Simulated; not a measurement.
**Al2O3: a test of stability by relaxation**

The task, for Al2O3: disturb the structure and relax it again.

Program: an electronic-structure code. Level of theory: DFT LDA, scalar-relativistic, plane waves, PAW. These are calculated values, not measurements.

### 1 The system as given

It takes space group P-3m1 (No. 164, trigonal). Conventional cell: a = 2.963 Å, b = 2.963 Å, c = 7.355 Å, α = 90.00°, β = 90.00°, γ = 120.00°. Around Al (site symmetry 3m) lie 4 O at 1.66 to 1.81 Å. O (site symmetry 3m) is surrounded by 3 Al at 1.81 Å. O (site symmetry -3m) is surrounded by 2 Al at 1.66 Å.

As a file:

```cif
data_structure
_symmetry_space_group_name_H-M 'P 1'
_symmetry_Int_Tables_number 1
_cell_length_a 2.9626
_cell_length_b 2.9626
_cell_length_c 7.3549
_cell_angle_alpha 90.000
_cell_angle_beta 90.000
_cell_angle_gamma 120.000
_cell_volume 55.91
loop_
_atom_site_label
_atom_site_type_symbol
_atom_site_fract_x
_atom_site_fract_y
_atom_site_fract_z
_atom_site_occupancy
Al1 Al 0.00000 0.00000 0.27446 1
Al2 Al 0.00000 0.00000 0.72554 1
O1 O 0.33333 0.66667 0.19529 1
O2 O 0.66667 0.33333 0.80471 1
O3 O 0.00000 0.00000 0.50000 1
```

It goes back to an entry of the Materials Project, which need not be the stable form.

This cell was relaxed beforehand with the same method: volume 11.18 Å³/atom, gap on the mesh 2.50 eV.

### 2 Zero of energy

The reference gives a free energy of -2698.1740 eV, pressure -0.01 GPa, largest force 0.002 eV/Å and gap on the mesh 2.50 eV. It was computed beforehand with the settings of the runs below.

### 3 Breaking the symmetry

All atoms moved at random, sigma 0.05 Å a component, cell strained at random, sigma 0.06. Displacements in the unstrained cell, with the mean shift removed:

```tsv
atom	ux (Å)	uy (Å)	uz (Å)
Al1	0.020	-0.048	0.010
Al2	-0.071	0.017	0.021
O3	0.082	0.019	-0.001
O4	-0.009	-0.013	0.007
O5	-0.023	0.025	-0.036
```

Strain (xx, yy, zz, yz, xz, xy; engineering shear): (0.0205, 0.0334, 0.0329, 0.0255, 0.0701, 0.0514).

### 4 Single point of the disturbed structure

The input, input.yaml:

```yaml
crystal:
  lattice:
    - [3.023300585, 0.0761253426, 0.1038521048]
    - [-1.4457238119, 2.6132482734, -0.0192015105]
    - [0.2578165627, 0.093807693, 7.5965447167]
  atoms:
    - { symbol: Al, position: [-0.0024565606, -0.0186357493, 0.2757603594] }
    - { symbol: Al, position: [-0.0205704749, 0.0064749377, 0.7284213783] }
    - { symbol: O, position: [0.3646528665, 0.67399518, 0.195141108] }
    - { symbol: O, position: [0.6612478062, 0.3284450145, 0.8056327682] }
    - { symbol: O, position: [-0.0028736373, 0.009720617, 0.4950443861] }
basis:
  ecutwfc: 420
kpoints:
  mp_grid: { grid: [12, 12, 4] }
hamiltonian:
  xc: lda
scf:
  occupations: { method: gaussian, width: 0.05 }
output:
  forces: true
  stress: true
  eigenvalues: true
```

On the command line:

```sh
$ dft run input.yaml --threads 1 --pin off --max-ram 2560MiB --backend cpu --events-out ev --progress --plain --runs-dir out
```

Standard output (excerpt; [...] marks lines left out):

```text
Warning: RAYON_NUM_THREADS=1 ignored (pool sized by the plan → 1); use --threads N
[...]
Pseudopotentials: kind: paw
Pseudopotential: Al, paw, valence charge 3, recommended cutoff 420 eV (normal), Al.paw
Pseudopotential: O, paw, valence charge 6, recommended cutoff 420 eV (normal), O.paw
Functional definition: SPW92
[...]
Crystal: 5 atoms, lattice volume = 60.775 Å³
Basis set: ecut = 420 eV, 1167 PW (Γ)
Bands: 17, of which v1, the nominal top of the filled ones, is band 12 counted from 1 (11 counted from 0)
Symmetry: 1 space group operations
Space group: P1 (ITA 1), of the structure as read, at distance tolerance 3.9e-5 Å
k-points: 292 of 576 (time reversal used)
[...]
SCF iter   1: F=—  HF=-2697.724858 eV  |F-HF|=—  |Δ(HF+E_count)|=         —  Δρ=1.60e-2  dr2=1.50e-1  ethr=1.77e-3  ⟨swp⟩=5.9  Hψ=29242  notcnv=0
[...]
SCF iter   7: F=-2697.681606 eV  HF=-2697.681606 eV  |F-HF|=4.99e-8  |Δ(HF+E_count)|=   2.72e-9  Δρ=1.71e-5  dr2=8.69e-8  ethr=4.17e-10  ⟨swp⟩=5.0  Hψ=19024  notcnv=0
[...]
SCF converged after 7 iterations
Free energy (F): -2697.681606 eV
[...]
E sigma→0 (E₀):  -2697.681606 eV
Fermi energy:    5.543260 eV
[...]
--- Forces (eV/Å), atoms counted from 1 ---
  atom   1  Al     0.00273614     0.53828185    -0.13823718
  atom   2  Al     1.65549650    -0.71964948    -2.30024004
  atom   3  O      0.10153006    -0.53587482     0.52739746
  atom   4  O     -1.79462941     0.72479270    -0.36916887
  atom   5  O      0.03491297    -0.00757232     2.28022955
[...]
--- Stress (GPa, compression-positive) ---
       -6.972733      -8.193950      -4.430314
       -8.193951     -11.469844       1.738564
       -4.430312       1.738562     -16.203798
  P = ⅓ Tr σ = -11.5488 GPa (-115.488 kbar)
--- Band table (eV; the first three rows and the last of 292) ---
  k-point 0: bands = ["-14.9674", "-14.3862", "-11.8515", "-1.2771", "-0.0565", "0.3694", "0.5622", "0.8745", "1.2404", "2.2328", "4.5564", "4.7407", "6.3441", "8.4178", "11.4601", "14.5324"]
[...]
```

Wall time 46 s (1 thread of Intel Xeon at 2.50GHz (Skylake/Cascade Lake), shared host); peak memory 0.57 GiB.

### 5 Relaxing from there

Changes to input.yaml since step 4:

```diff
@@ -23 +23,5 @@
   eigenvalues: true
+relax:
+  adjacent_minimum: "off"
+  f_tol: 0.01
+  max_steps: 80
```

On the command line:

```sh
$ dft run input.yaml --threads 1 --pin off --max-ram 2560MiB --backend cpu --events-out ev --progress --plain --runs-dir out
```

Standard output (excerpt; [...] marks lines left out):

```text
Warning: output.stress: scf.convergence.dr2_threshold = 1e-7 eV (the SCF's general default) is looser than the 5e-10 eV advised for a printed stress (1e-10 eV for each atom of the cell: 5). What an SCF threshold leaves in a stress goes as its square root, and in the free energy as the [...]
Warning: RAYON_NUM_THREADS=1 ignored (pool sized by the plan → 1); use --threads N
[...]
Pseudopotentials: kind: paw
Pseudopotential: Al, paw, valence charge 3, recommended cutoff 420 eV (normal), Al.paw
Pseudopotential: O, paw, valence charge 6, recommended cutoff 420 eV (normal), O.paw
Functional definition: SPW92
[...]
Crystal: 5 atoms, lattice volume = 60.775 Å³
Basis set: ecut = 420 eV, 1167 PW (Γ)
Bands: 17, of which v1, the nominal top of the filled ones, is band 12 counted from 1 (11 counted from 0)
Symmetry: 1 space group operations
Space group: P1 (ITA 1), of the structure as read, at distance tolerance 3.9e-5 Å
k-points: 292 of 576 (time reversal used)
[...]
  atom   4  O      0.00139215     0.00108272    -0.00049009
  atom   5  O      0.00005536     0.00034890     0.00028715
[...]
--- Stress (GPa, compression-positive) ---
       -9.591307      -3.222072      -0.185723
       -3.222071     -10.197018       0.504406
       -0.185734       0.504403      -0.719034
  P = ⅓ Tr σ = -6.8358 GPa (-68.358 kbar)
--- Band table (eV; the first three rows and the last of 292) ---
  k-point 0: bands = ["-14.7933", "-14.5794", "-12.1238", "-1.3350", "0.1142", "0.5575", "0.5985", "0.8363", "0.8539", "2.1571", "4.3125", "4.3631", "6.5841", "8.5493", "11.5856", "14.2014", "14.9849"]
[...]
--- Relaxed structure (7 steps of the walk, 7 accepted, 0 SCFs on fresh bases) ---
  F+E_penalty+E_count = -2698.03677785 eV   max|allowed force component| = 1.580e-3 eV/Å
  atoms:
    - { symbol: Al, position: [0.0940047811195968, -0.005769559091317005, 0.28196901064786106] }
    - { symbol: Al, position: [-0.09345352981169017, 0.005042498087192978, 0.7181049472991637] }
    - { symbol: O, position: [0.447190639974688, 0.6627543270607485, 0.20928870975277913] }
    - { symbol: O, position: [0.5532607675675594, 0.3365263043133938, 0.7906989349782536] }
    - { symbol: O, position: [-0.0010026589501540076, 0.0014464295299817936, 0.4999383973219423] }
```

Run time: 6.7 min. Hardware: 1 thread of Intel Xeon at 2.50GHz (Skylake/Cascade Lake), shared host; peak memory 0.61 GiB.

The steps of the relaxation:

| step | E - E(step 1) (eV/cell) | largest force component (eV/Å) |
| --- | --- | --- |
| 1 | 0.0000 | 2.3004 |
| 2 | -0.2103 | 1.5154 |
| 3 | -0.3504 | 0.1605 |
| 4 | -0.3541 | 0.0627 |
| 5 | -0.3549 | 0.0699 |
| 6 | -0.3552 | 0.0016 |
| 7 | -0.3552 | 0.0016 |

Step 1 is the start.

### 6 Results

```
                                 quantity                                    value
                  cost of the disturbance                            98.5 meV/atom
end of the relaxation, from the reference                           +27.5 meV/atom
                        final space group  P-1 (tolerance 0.05 Å; reference P-3m1)
```

It ends 27.5 meV/atom above the reference, since the strained cell was held fixed. Layers here are held mostly by dispersion, which this level lacks, so their spacing and the stiffness across them are unreliable there.
